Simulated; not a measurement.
Relaxed bulk Be₅Au, space group F-43m (No. 216):

```
CELL_PARAMETERS angstrom
0.00000 3.03608 3.03608
3.03608 0.00000 3.03608
3.03608 3.03608 0.00000
ATOMIC_POSITIONS crystal
Be 0.37525 0.87425 0.37525
Be 0.37525 0.37525 0.87425
Be 0.37525 0.37525 0.37525
Be 0.87425 0.37525 0.37525
Be 0.75000 0.75000 0.75000
Au 0.00000 0.00000 0.00000
```

Miller indices refer to the conventional cell of F-43m (No. 216), a = 6.072 Å, b = 6.072 Å, c = 6.072 Å, α = 90.00°, β = 90.00°, γ = 90.00°.

Consider the (111) slab of 12 planes, 9.2 Å thick with 15 Å of vacuum as cut; outer planes Au (top) and Be (bottom), all atoms relaxed.

All numbers below come from DFT PBEsol, scalar-relativistic, plane waves, PAW. Settings: cutoff 420 eV, Γ-centred mesh 9×9×1 on the computed 18-atom cell, Gaussian smearing of 0.10 eV; no spin polarisation. The cell repeats along c with a dipole correction in the vacuum.

The slab's inner planes relax by over 3 % too, so it holds no bulk-like region.

Q: Give the surface energy (mean of both faces).

A: 2.06 J/m².

Q: Give the work function.

A: 5.09 eV (top), 5.15 eV (bottom).

Q: Predict the dipole of the slab along +c, per cell.

A: 0.0058 e·Å.

Q: The top two planes lie 0.441 Å apart in the bulk. How does relaxation change this?

A: The spacing becomes 0.149 Å (-66.2 %).

With no bulk-like middle, the error of these values can't be bounded. Other terminations of this plane can be more stable.

Spin-orbit coupling is left out, which matters for the bands of heavy elements.

Worked out: the slab's 18 atoms lie 4.115 eV above the same atoms in the bulk. Shared over two faces of 15.97 Å² this is 128.9 meV/Å², and 1 eV/Å² is 16.02 J/m², which gives 2.06 J/m².

Wall-clock times, where recorded: PBEsol cell relaxation (6 atoms), 6.3 s; PBEsol single point (2 runs, 6 to 18 atoms), 6.2 to 13 s each; PBEsol relaxation (18 atoms), 55 s. They ran on 4 threads of Arm Neoverse V1. Launch command: `dft run input.yaml --threads 4 --pin off --max-ram 10240MiB --backend cpu --events-out ev --progress --plain --runs-dir out`. Each time covers all that its run computed. The hosts were shared, and the program was a development build.
